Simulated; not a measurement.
Method: DFT PBE, scalar-relativistic, plane waves, PAW.

Plane waves to 420 eV, a k mesh through Γ of 12×12×10 on the computed 2-atom cell and Gaussian smearing (0.10 eV); no spin polarisation.

```
Hg S
1.0
     0.00697    2.94045    2.84473
     2.88987    0.04186    2.80985
     2.98817    3.00387   -0.05644
Hg S
1 1
Cartesian
  -0.0268 -0.0009 -0.0125
  4.4405 4.4905 4.2111
```

(1) Is this geometry at equilibrium? Which atom feels the largest force?

(2) Give all forces and the stress.

Spin–orbit coupling is left out, which can shift energies with elements as heavy as these.

## Answers

(1) It isn't. Atom 2 (S) feels (-0.22, -0.19, 0.09) eV/Å, 0.307 eV/Å in size, and symmetry-related atoms feel the same size.

(2)
```tsv
atom	Fx	Fy	Fz
Hg1	0.222	0.193	-0.088
S2	-0.222	-0.193	0.088
```
Stress (GPa, compression positive):
```
 5.24 -1.29  1.73
-1.29  5.28  1.50
 1.73  1.50  5.63
```

This zinc-blende form isn't the usual stable structure of the compound.

Cost: the PBE single point behind this (2 atoms in its input) needed 20 s (wall time) on one thread (processor not recorded). The program was a development build.
